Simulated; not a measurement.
# Calculated ¹¹B NMR of the central transition for BaZrB₂O₆

Cell: an entry of the Crystallography Open Database (COD), ions relaxed with PBE at fixed cell.

Space group R-3c:H (No. 167); a = 5.1670, c = 33.9130 Å, γ = 120.00°.

```csv
site,Wyckoff,site symmetry,x,y,z
Ba,6a,32,0.0000,0.0000,0.7500
Zr,6b,-3.,0.0000,0.0000,0.0000
B,12c,3.,0.0000,0.0000,0.8692
O,36f,1,0.2125,0.2991,0.1300
```

One atom of each set is listed; the run and its k-mesh use a cell of 20 atoms with edges of 11.69, 11.69, 11.69 Å.

Computed with an electronic-structure code: DFT, PBE, plane waves and PAW, scalar-relativistic, 420 eV cutoff, Γ-centred 5×5×5 k-points, Fermi–Dirac smearing 0.02 eV.

¹¹B has I = 3/2 and Q = 40.59 mb (Pyykkö 2018); at 7.05 T its Larmor frequency is ν₀ = 96.3 MHz. Only the quadrupole interaction is simulated: positions count from each site's isotropic chemical shift, and J coupling is left out, as are shift anisotropy and dipolar coupling, which fast spinning averages.

**Question.** Simulate the second-order pattern (fast magic-angle spinning, Gaussian broadening 0.2 kHz) of site B (3 O at 1.38 Å).

**Answer.** The calculation gives C_Q = 2.51 MHz and η = 0.00, so ν_Q = 1.26 MHz and the centre of gravity lies at -17.0 ppm (-1.64 kHz).

(offset (kHz), height): (-4.273, 0), (-4.173, 1), (-4.073, 3), (-3.972, 5), (-3.872, 5), (-3.771, 5), (-3.671, 6), (-3.571, 6), (-3.470, 6), (-3.370, 6), (-3.270, 6), (-3.169, 6), (-3.069, 6), (-2.968, 6), (-2.868, 7), (-2.768, 9), (-2.667, 26), (-2.567, 65), (-2.467, 77), (-2.366, 61), (-2.266, 50), (-2.165, 45), (-2.065, 42), (-1.965, 40), (-1.864, 39), (-1.764, 38), (-1.664, 38), (-1.563, 38), (-1.463, 39), (-1.362, 40), (-1.262, 42), (-1.162, 44), (-1.061, 47), (-0.961, 52), (-0.861, 62), (-0.760, 81), (-0.660, 100), (-0.559, 71), (-0.459, 19), (-0.359, 2)

An axis of threefold or higher order runs through B, so V_zz lies along it and η is zero.

Time and hardware: the run behind this (20 atoms in its input) needed 4.8 min of wall time on one thread of Arm Neoverse V1. Launch command: `dft run input.yaml --threads 1 --pin off --max-ram 3072MiB --backend cpu --events-out ev --progress --plain --runs-dir out`. The host was shared, so the time is rough. The program was a development build.
